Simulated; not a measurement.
## NbN: computed properties

All numbers below come from DFT PBE, scalar-relativistic, plane waves, PAW.

Cutoff 420 eV; k points 18×18×8 on the computed 4-atom cell (Γ-centred); Gaussian smearing, width 0.10 eV; no spin polarisation.

The structure is relaxed at this level of theory with its symmetry kept. This form isn't the usual stable structure of the compound.

```
Nb N
1.0
     2.98333    0.00000    0.00000
    -1.49166    2.58364    0.00000
     0.00000    0.00000    5.56874
Nb N
2 2
Direct
  0.33333 0.66667 0.25000
  0.66667 0.33333 0.75000
  0.00000 0.00000 0.00000
  0.00000 0.00000 0.50000
```

- Space group: P6_3/mmc (No. 194)
- Volume per atom: 10.73 Å³
- Formation energy from the elements' standard states (uncorrected): -1.112 eV/atom
- Kohn–Sham band gap: none (metal)
- Density of states at the Fermi level: 0.78 states/eV per cell
- Löwdin character within 0.5 eV of the Fermi level: Nb 4d 84 %, N 2p 11 %
- Bader charges (e): Nb (2 in the cell) 1.60, N (2 in the cell) -1.60

Timing: 3 timed runs behind this took 4 to 49 s of wall time each, on one thread of Arm Neoverse V2 (where recorded). Among them: PBE single point, 49 s. Some hosts were shared, and the program was a development build.
